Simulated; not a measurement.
Wanted: the native input for a run.

```
Task                : relaxation of cell and atoms
Functional          : revPBE
Dispersion          : D4
Potentials or basis : built-in PAW
Cutoff              : 420 eV (not typed: the program's choice for these potentials)
k mesh              : 9 × 9 × 4
Occupations         : fermi-dirac, width 0.05 eV
Spin                : no spin polarisation
```

Crystal: TaSe2.

```
Ta Se
1.0
     3.50985    0.00000    0.00000
    -1.75492    3.03962    0.00000
     0.00000    0.00000    6.59960
Ta Se
1 2
Direct
  0.00000 0.00000 0.00000
  0.33333 0.66667 0.24661
  0.66667 0.33333 0.75339
```

The cell is a database's computed one.

One way to write it, as run:

input.yaml

```yaml
crystal:
  lattice:
    - [3.5098476785, 0.0, 0.0]
    - [-1.7549238393, 3.039617253, 0.0]
    - [0.0, 0.0, 6.59959885]
  atoms:
    - { symbol: Ta, position: [0.0, 0.0, 0.0] }
    - { symbol: Se, position: [0.3333333333, 0.6666666667, 0.24660727] }
    - { symbol: Se, position: [0.6666666667, 0.3333333333, 0.75339273] }
hamiltonian:
  xc: revpbe
  pseudopotentials: { kind: paw }
  dispersion: d4
kpoints:
  mp_grid: { grid: [9, 9, 4] }
scf:
  occupations: { method: fermi_dirac, width: 0.05 }
output:
  forces: true
  stress: true
  write_density: true
  write_potential: true
  elf: true
  volumetric_format: npy
relax:
  f_tol: 0.01
  max_steps: 40
  cell: { stress_tol: 0.05 }
```

Potentials or basis: built-in PAW.

Command:

```console
$ dft run input.yaml --threads 2 --pin off --max-ram 5632MiB --backend cpu --events-out ev --progress --plain --runs-dir out
```

It gave:

| Item | Value |
| --- | --- |
| Relaxed volume | 21.08 Å³/atom |
| Relaxed cell | a = 3.440 Å, b = 3.440 Å, c = 6.170 Å, α = 90.00°, β = 90.00°, γ = 120.00° |
| Space group after relaxing (to 0.05 Å) | P-3m1 (No. 164) |
| Energy gained by relaxing | 29.9 meV/atom |
| Ionic steps | 6 |
| Pressure after relaxing | 0.0 GPa |
| Band gap on the k mesh | none (metal or under the smearing width) |

Caveat: the plane-wave basis is chosen anew once the cell has moved, so the energies of steps on either side of that aren't comparable; the PAW data sets come from PBE, with cores solved anew for the run's functional, which leaves a small shift of forces and pressure.

It took 4.3 s on 2 threads of AMD EPYC 9R45 96-Core Processor (Zen 5), with other jobs on the host, peak memory 0.46 GiB.
